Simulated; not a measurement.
Input and command of a calculation (plane waves; scalar-relativistic PAW potentials unless the input names others):

```yaml
crystal:
  lattice:
    - [-2.1545804327, 2.1545804327, 5.0560525547]
    - [2.1545804327, -2.1545804327, 5.0560525547]
    - [2.1545804327, 2.1545804327, -5.0560525547]
  atoms:
    - { symbol: Ca, position: [0.0, 0.0, 0.0], spin: 0.2 }
    - { symbol: Ge, position: [0.3762142, 0.3762142, 0.0], spin: 0.2 }
    - { symbol: Ge, position: [0.6237858, 0.6237858, 0.0], spin: 0.2 }
    - { symbol: Pd, position: [0.75, 0.25, 0.5], spin: 0.2 }
    - { symbol: Pd, position: [0.25, 0.75, 0.5], spin: 0.2 }
basis:
  ecutwfc: 420
kpoints:
  mp_grid: { grid: [15, 15, 15] }
hamiltonian:
  xc: pbe
scf:
  occupations: { method: gaussian, width: 0.1 }
output:
  forces: true
  eigenvalues: true
  stress: true
magnetization:
  spin_polarized: true
```

```bash
dft run input.yaml --threads 1 --pin off --max-ram 2560MiB --backend cpu --events-out ev --progress --plain --runs-dir out
```

Abridged log:
```
Pseudopotentials: kind: paw
Pseudopotential: Ca, paw, valence charge 10, recommended cutoff 420 eV (normal)
Pseudopotential: Ge, paw, valence charge 14, recommended cutoff 420 eV (normal)
Pseudopotential: Pd, paw, valence charge 18, recommended cutoff 420 eV (normal)
Functional definition: PBE
Crystal: 5 atoms, lattice volume = 93.885 Å³
Basis set: ecut = 420 eV, 1825 PW (Γ), exchange–correlation on 80×80×80 points (8 copies of the dense FFT grid, shifted against one another)
Bands: 45, of which v1, the nominal top of the filled ones, is band 37 counted from 1 (36 counted from 0)
Symmetry: 16 space group operations
Space group: I4/mmm (ITA 139), of the structure as read, at distance tolerance 4.5e-5 Å
Magnetic group: BNS 139.531 (UNI 1191), of the structure as read, at distance tolerance 4.5e-5 Å
k-points: 288 of 3375
Initial density: superposition of atomic densities (chi_scale 0.1, normalization cell, long waves kept (reshape's long-wave potential 0.00 eV rms))
Starting moments: Σ|m| = 1 μB on 5 of 5 sites
Initial wavefunctions: pseudopotential atomic-orbital guess
Functional: x = pbe(κ = 0.804, μ = 0.21951497), c = pbe(β = 0.06672455)
SCF iter   1: F=—  HF=-24371.235444 eV  |F-HF|=—  |Δ(HF+E_count)|=         —  Δρ=1.52e-1 (↑1.52e-1 ↓1.43e-1) dr2=1.67e2  dr2_m=1.90e-1  M=0.301 μB ∫|m|=0.305 μB  β_m=0.30  ethr=3.10e-3  ⟨swp⟩=9.0  Hψ=117470  notcnv=0
spin=Collinear: Kerker preconditioning applied to the charge; magnetization (m = ρ↑ − ρ↓) channel mixes plain (no charge-response kernel on spin).
SCF iter   2: F=—  HF=-24356.395252 eV  |F-HF|=—  |Δ(HF+E_count)|=    1.48e1  Δρ=2.51e-2 (↑2.51e-2 ↓2.05e-2) dr2=2.22e0  dr2_m=1.09e-1  M=0.143 μB ∫|m|=0.144 μB  β_m=0.30  ethr=3.10e-3  ⟨swp⟩=4.0  Hψ=65731  notcnv=0  defer=956
SCF iter   3: F=—  HF=-24356.196634 eV  |F-HF|=—  |Δ(HF+E_count)|=   1.99e-1  Δρ=1.73e-2 (↑1.73e-2 ↓1.59e-2) dr2=9.60e-1  dr2_m=5.85e-2  M=0.092 μB ∫|m|=0.094 μB  β_m=0.30  ethr=3.00e-3  ⟨swp⟩=2.0  Hψ=33433  notcnv=0  defer=1008
SCF iter   4: F=—  HF=-24356.066890 eV  |F-HF|=—  |Δ(HF+E_count)|=   1.30e-1  Δρ=8.89e-3 (↑5.23e-3 ↓8.89e-3) dr2=6.35e-2  dr2_m=3.17e-2  M=0.055 μB ∫|m|=0.057 μB  β_m=0.30  ethr=1.30e-3  ⟨swp⟩=3.1  Hψ=50926  notcnv=0  defer=1009
SCF iter   5: F=—  HF=-24356.050087 eV  |F-HF|=—  |Δ(HF+E_count)|=   1.68e-2  Δρ=4.76e-3 (↑4.64e-3 ↓4.76e-3) dr2=1.51e-2  dr2_m=1.64e-2  M=0.043 μB ∫|m|=0.045 μB  β_m=0.30  ethr=8.58e-5  ⟨swp⟩=2.1  Hψ=44472  notcnv=0  defer=986
SCF iter   6: F=—  HF=-24356.048528 eV  |F-HF|=—  |Δ(HF+E_count)|=   1.56e-3  Δρ=3.96e-3 (↑3.96e-3 ↓2.65e-3) dr2=9.06e-3  dr2_m=8.59e-3  M=0.033 μB ∫|m|=0.035 μB  β_m=0.30  ethr=2.05e-5  ⟨swp⟩=2.4  Hψ=41588  notcnv=0  defer=986
Mixer restart at iter 6: flushing history
spin-set hold released at iteration 6 (site moments contracting): the magnetisation degrees of freedom join the quasi-Newton model from the next iteration; the mixer history was flushed
SCF iter   7: F=—  HF=-24356.048364 eV  |F-HF|=—  |Δ(HF+E_count)|=   1.64e-4  Δρ=2.65e-3 (↑2.65e-3 ↓2.10e-3) dr2=4.21e-3  dr2_m=4.53e-3  M=0.025 μB ∫|m|=0.027 μB  β_m=0.61  ethr=1.22e-5  ⟨swp⟩=1.0  Hψ=24950  notcnv=0  defer=986
SCF iter   8: F=—  HF=-24356.048755 eV  |F-HF|=—  |Δ(HF+E_count)|=   3.91e-4  Δρ=5.64e-4 (↑5.64e-4 ↓3.20e-4) dr2=1.17e-3  dr2_m=1.03e-4  M=0.006 μB ∫|m|=0.007 μB  β_m=0.63  ethr=5.68e-6  ⟨swp⟩=1.8  Hψ=25756  notcnv=0  defer=986
SCF iter   9: F=—  HF=-24356.048599 eV  |F-HF|=—  |Δ(HF+E_count)|=   1.55e-4  Δρ=1.82e-4 (↑1.56e-4 ↓1.82e-4) dr2=2.88e-4  dr2_m=7.67e-6  M=0.001 μB ∫|m|=0.002 μB  β_m=0.81  ethr=1.58e-6  ⟨swp⟩=1.9  Hψ=27586  notcnv=0  defer=986
SCF iter  10: F=—  HF=-24356.048532 eV  |F-HF|=—  |Δ(HF+E_count)|=   6.77e-5  Δρ=7.25e-5 (↑2.67e-5 ↓7.25e-5) dr2=1.17e-5  dr2_m=1.06e-6  M=-0.001 μB ∫|m|=0.001 μB  β_m=0.77  ethr=3.89e-7  ⟨swp⟩=2.0  Hψ=33214  notcnv=0  defer=986
SCF iter  11: F=—  HF=-24356.048535 eV  |F-HF|=—  |Δ(HF+E_count)|=   3.49e-6  Δρ=3.60e-5 (↑3.60e-5 ↓1.81e-5) dr2=1.37e-6  dr2_m=4.40e-7  M= 0.000 μB ∫|m|=0.001 μB  β_m=0.81  ethr=1.58e-8  ⟨swp⟩=2.0  Hψ=41583  notcnv=0  defer=1018
SCF iter  12: F=—  HF=-24356.048535 eV  |F-HF|=—  |Δ(HF+E_count)|=   1.28e-7  Δρ=7.90e-6 (↑7.90e-6 ↓6.83e-6) dr2=1.48e-7  dr2_m=2.53e-8  M= 0.000 μB ∫|m|=0.000 μB  β_m=0.90  ethr=1.86e-9  ⟨swp⟩=2.0  Hψ=40882  notcnv=0  defer=1018
SCF iter  13: F=-24356.048535 eV  HF=-24356.048535 eV  |F-HF|=1.12e-9  |Δ(HF+E_count)|=   4.48e-8  Δρ=1.67e-6 (↑1.67e-6 ↓1.67e-6) dr2=1.69e-8  dr2_m=6.41e-11  M= 0.000 μB ∫|m|=0.000 μB  ethr=1.35e-10  ⟨swp⟩=9.7  Hψ=97833  notcnv=0
SCF 1 converged in 13 iterations: F = -24356.048535 eV  dr2 = 1.69e-8
WARN: the starting moments were not kept: the SCF closed with an absolute magnetisation of 1.7e-5 μB, where they sum to 1 μB in size (5 sites). That is at most 0.1 of that sum. Measured as dr2_m measures the in/out step, that magnetisation stands 1.7e-11 eV from none, at or under the dr2_threshold of 1.0e-7 eV: it is no larger than a step whose dr2_m would equal this threshold. The system may hold no moment; this SCF shows only that its start led to no more than that. To try another start: raise the starting moments (crystal.atoms[].spin, magnetization.per_species, magnetization.initial_magnet ...
SCF converged after 13 iterations
Magnetization:  0.0000 μB (37.0000 up, 37.0000 down)
Absolute magnetization: 0.0000 μB (∫|ρ↑−ρ↓|, with the PAW one-centre terms)
Spin contamination: 0.0000 ħ² per cell (⟨S²⟩ above its minimum at these occupations)
Per-site moments (μB) at R_I (Å): [(-1.36188587e-6, 1.35882748), (-6.39224606e-7, 1.03268139), (-6.39224606e-7, 1.03268139), (-1.88002075e-6, 1.03299226), (-1.88002075e-6, 1.03299226)]
Free energy (F): -24356.048535 eV
Harris-Foulkes:  -24356.048535 eV  (|F-HF|=1.12e-9)
Internal energy: -24356.036599 eV  (E = F + TS)
E sigma→0 (E₀):  -24356.042567 eV
Entropy (-TS):   -0.011936 eV (-2.387 meV/atom)
Fermi energy:    13.173960 eV
--- Forces (eV/Å), atoms counted from 1 ---
  atom   1  Ca     0.00000000     0.00000000     0.00000000
  atom   2  Ge     0.00000000     0.00000000     0.06379303
  atom   3  Ge     0.00000000     0.00000000    -0.06379303
  atom   4  Pd     0.00000000     0.00000000     0.00000000
  atom   5  Pd     0.00000000     0.00000000     0.00000000
--- Stress (GPa, compression-positive) ---
        2.587469       0.000000       0.000000
        0.000000       2.587469       0.000000
        0.000000       0.000000       2.558104
  P = ⅓ Tr σ = 2.5777 GPa (25.777 kbar)
```

Apart from outputs and empty bands, the input differs from a reference run on usual settings in kpoints.mp_grid.grid: [12, 12, 12] → [15, 15, 15]; magnetization: not typed → {"spin_polarized": true} (small starting moments). The reference, at the same geometry (not necessarily relaxed), gave pressure 2.58 GPa, largest force 0.041 eV/Å, no gap on the mesh. This run converged in 13 SCF iterations (reference: 8) with an energy at zero smearing 0.80 meV/atom below the reference's, pressure 2.58 GPa, largest force 0.064 eV/Å, no gap on the mesh.

The run took 3.4 min on 1 thread of Arm Neoverse V1 (shared host), peak memory 1.6 GiB.